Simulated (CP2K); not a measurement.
CsBr:

```
Cs Br
1.0
     4.32562    0.00000    0.00000
     0.00000    4.32562    0.00000
     0.00000    0.00000    4.32562
Cs Br
1 1
Direct
  0.00000 0.00000 0.00000
  0.50000 0.50000 0.50000
```

The cell comes from a database or a generator and needn't be the stable form of this composition.

| Property | Result |
| --- | --- |
| Program | CP2K 2026.2 |
| Task | relaxation of cell and atoms |
| Functional | LDA |
| Potentials or basis | GTH_POTENTIALS Cs GTH-PADE-q9, Br GTH-PADE-q7; TZVP-MOLOPT-PBE-GTH basis |
| Density cutoff | 6123 eV |
| k mesh | 6 × 6 × 6 |
| Occupations | fermi-dirac, width 0.05 eV |
| Spin | no spin polarisation |

At the start: pressure -1.6 GPa; volume 40.47 Å³/atom.

Question: Where does the relaxation end?

Answer: Over 7 steps the energy falls by 21.8 meV/atom and the volume is 36.52 Å³/atom (-9.8 %); space group Pm-3m (No. 221, to 0.05 Å).

The path:
```
step  energy change (eV)  largest force (eV/Å)  volume (Å³)
   1              0.0000                0.0000        80.94
   2             -0.0011                0.0000        80.83
   3             -0.0399                0.0000        71.02
   4             -0.0434                0.0000        73.51
   5             -0.0436                0.0000        73.07
   6             -0.0436                0.0000        73.04
   7             -0.0436                0.0000        73.04
```

Final structure:
```cif
data_structure
_symmetry_space_group_name_H-M 'P 1'
_symmetry_Int_Tables_number 1
_cell_length_a 4.1801
_cell_length_b 4.1801
_cell_length_c 4.1801
_cell_angle_alpha 90.000
_cell_angle_beta 90.000
_cell_angle_gamma 90.000
_cell_volume 73.04
loop_
_atom_site_label
_atom_site_type_symbol
_atom_site_fract_x
_atom_site_fract_y
_atom_site_fract_z
_atom_site_occupancy
Cs1 Cs 0.00000 0.00000 0.00000 1
Br1 Br 0.50000 0.50000 0.50000 1
```

Caveat: the basis of atomic orbitals isn't converged, which shifts pressures, moduli and gaps.

Timing: the LDA cell relaxation behind this (2 atoms in its input) took 70 s on one thread of Arm Neoverse V2. Command: `OMP_NUM_THREADS=1 cp2k.psmp -i csbr_vcrelax.inp -o csbr_vcrelax.out`. The host was shared with other jobs.
